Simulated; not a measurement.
BP (started from an entry of an open crystallographic database), relaxed with r2SCAN in a PAW code. It is cubic, F-43m (No. 216); a = 4.537 Å in the conventional setting, 11.67 Å³ an atom. Around B lie 4 P at 1.96 Å; around P lie 4 B at 1.96 Å.

The axes x, y and z are those of this cell:
```
B P
1.0
     0.00000    2.26832    2.26832
     2.26832    0.00000    2.26832
     2.26832    2.26832    0.00000
B P
1 1
Direct
  0.00000 0.00000 0.00000
  0.25000 0.25000 0.25000
```

Unstrained: With PBE the valence top lies at Γ and the conduction bottom at Γ–X (0.83 of the way from Γ), 1.238 eV higher; the smallest vertical gap, at Γ, is 3.405 eV. r2SCAN gives an indirect gap of 1.410 eV, from Γ to Γ–X (0.83 of the way from Γ); the least direct gap is 3.602 eV at Γ. The HSE06 gap is indirect, 1.964 eV (Γ to Γ–X (0.83 of the way from Γ)), below the direct gap of 4.344 eV at Γ. Meshes: PBE 10×10×10, r2SCAN 10×10×10, HSE06 6×6×6. Strains are changes of length per length, and xy shears are angles. After each strain the atoms were relaxed again with r2SCAN within the symmetry that the strain leaves, so tilts or polar shifts that break it weren't tested; points keep the names that they have in the unstrained zone. The values are computed, spin-unpolarised, and not measurements.

(1) One strain changed the r2SCAN stress by xx +0.43, yy +0.43, zz -0.03, xy -8.94 GPa (compression positive) and the gap by -0.424 eV (PBE), -0.441 eV (r2SCAN), -0.438 eV (HSE06). Which kind of strain was it, and roughly how large?

(2) Apply uniaxial +2.54 % along z, other directions held. How far does the gap move, against the unstrained cell?

Answers

(1) Xy shear, engineering strain (angle) +4.52 %. The pattern of the stress gives the kind; the size needs the stiffness, so it is an estimate.

(2) PBE: the gap goes from 1.238 to 1.086 eV (-0.152 eV); the edges go from Γ → Γ–X (0.83) to Γ → Γ–X (0.82); with r2SCAN the top three valence levels at Γ, degenerate before, become 2+1 from the top over 266 meV. r2SCAN: the gap goes from 1.410 to 1.248 eV (-0.162 eV); the edges go from Γ → Γ–X (0.83) to Γ → Γ–X (0.82). HSE06: the gap goes from 1.964 to 1.803 eV (-0.161 eV); the edges go from Γ → Γ–X (0.83) to Γ → Γ–X (0.82). The r2SCAN energy rises by 8.4 meV an atom.

Where an edge lies off the special points, it is a point of the mesh or the k point where a search put PBE's edge or least direct gap, reused for the other functionals, whose own edges may lie a little apart.

The meshes of the hybrids are coarse, so their gaps aren't converged to the digits shown.

The splittings at Γ are without spin-orbit coupling, which regroups them where it is of like size or larger.

Wall times with 2 atoms in the input: PBE single point (3 runs), 0.54 to 2.3 s each; r2SCAN single point (3 runs), 0.94 to 4.2 s each; HSE06 single point (3 runs), 7.6 to 19 s each. They ran on 4 threads of Arm Neoverse N1 or Arm Neoverse V2. Launch command of the longest: `dft run input.yaml --threads 4 --pin off --max-ram 3686MiB --backend cpu --events-out ev --progress --plain --runs-dir out`. This isn't a like-for-like benchmark. The hosts were shared, so the times are rough. The program was a development build.
